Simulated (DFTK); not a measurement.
Set up this calculation in DFTK 0.8.2, as the native input.

```yaml
Task: equation of state
Functional: PBE
Potentials_or_basis: dojo.nc.sr.pbe.v0_4_1.standard.upf (PBE)
Cutoff: 1143 eV
k_mesh: 8 × 8 × 8
Occupations: fermi-dirac, width 0.05 eV
Spin: no spin polarisation
Valence_electrons: Pt 18, Ti 12
Volume_scales: "[0.94, 0.96, 0.98, 1.0, 1.02, 1.04, 1.06]"
SCF_tolerance_on_the_density: 1e-06
```

Crystal: TiPt.

```
Pt Ti
1.0
     3.19200    0.00000    0.00000
     0.00000    3.19200    0.00000
     0.00000    0.00000    3.19200
Pt Ti
1 1
Direct
  0.00000 0.00000 0.00000
  0.50000 0.50000 0.50000
```

These files were run (other wordings do the same):

run.jl

```julia
using DFTK
using PseudoPotentialData
using Unitful, UnitfulAtomic
using LinearAlgebra, Printf
include("save.jl")
disable_threading()

# lattice vectors are the columns
lattice = austrip(1u"Å") * [         3.192            0.0            0.0;
                      0.0          3.192            0.0;
                      0.0            0.0          3.192]
symbols   = [:Pt, :Ti]
positions = [[0.0, 0.0, 0.0],
             [0.5, 0.5, 0.5]]
pseudopotentials = PseudoFamily("dojo.nc.sr.pbe.v0_4_1.standard.upf")
elements = Dict(s => ElementPsp(s, pseudopotentials) for s in unique(symbols))
atoms    = [elements[s] for s in symbols]

build_model(lattice, positions; symmetries=true) =
    model_DFT(lattice, atoms, positions;
              functionals=PBE(),
              temperature=austrip(0.05u"eV"),
              smearing=Smearing.FermiDirac(),
              symmetries)
Ecut  = 42.0  # hartree
kgrid = [8, 8, 8]
tol   = 1e-6
to_GPa = ustrip(uconvert(u"GPa", 1u"hartree/bohr^3"))

results["points"] = []
for scale in [0.94, 0.96, 0.98, 1.0, 1.02, 1.04, 1.06]
    println("\n=== scale = ", scale)
    model = build_model(cbrt(scale) * lattice, positions)
    basis = PlaneWaveBasis(model; Ecut, kgrid)
    t0 = time()
    scfres = self_consistent_field(basis;
                                   tol,
                                   nbandsalg=AdaptiveBands(model; n_bands_converge=20))
    seconds = time() - t0
    @printf "SCF: %d iterations, %.1f s\n" scfres.n_iter seconds
    forces = compute_forces_cart(scfres)
    stress = compute_stresses_cart(scfres)
    @printf "V = %.5f Å^3  F = %.8f Ha  max force = %.5f eV/Å  p = %.4f GPa\n" ustrip(auconvert(u"Å^3", model.unit_cell_volume)) scfres.energies.total ustrip(auconvert(u"eV/Å", maximum(norm, forces))) (-tr(stress) / 3 * to_GPa)
    push!(results["points"], save_scf!(scfres; forces, stress, d=Dict{String,Any}("seconds" => seconds, "n_matvec" => get(scfres, :n_matvec, 0))))
end

# third-order Birch-Murnaghan fit in x = V^(-2/3)
V = [0.94, 0.96, 0.98, 1.0, 1.02, 1.04, 1.06] * abs(det(lattice))
E = [p["total"] for p in results["points"]]
x = V .^ (-2 / 3)
c = [x .^ 0 x x .^ 2 x .^ 3] \ E
Δ = c[3]^2 - 3c[2] * c[4]
if Δ > 0
    x0 = (-c[3] + sqrt(Δ)) / 3c[4]
    B0 = 4 / 9 * x0^(7 / 2) * (2c[3] + 6c[4] * x0)
    @printf "V0 = %.4f Å^3  B0 = %.2f GPa\n" ustrip(auconvert(u"Å^3", x0^(-3 / 2))) B0 * to_GPa
end
```

Potentials or basis: dojo.nc.sr.pbe.v0_4_1.standard.upf (PBE).

Launch:

```console
$ julia --threads=1 run.jl  # save.jl only writes the numbers to a file and isn't shown; printed stress counts tension as positive; times include loading and compiling
```

Results of the run:

- Equilibrium volume: 16.07 Å³/atom
- Bulk modulus: 183 GPa
- Pressure derivative of the bulk modulus: 4.6

Run time: 12 min on 1 thread of AMD EPYC 9R14 (Zen 4), on a shared host, peak memory 1.9 GiB.
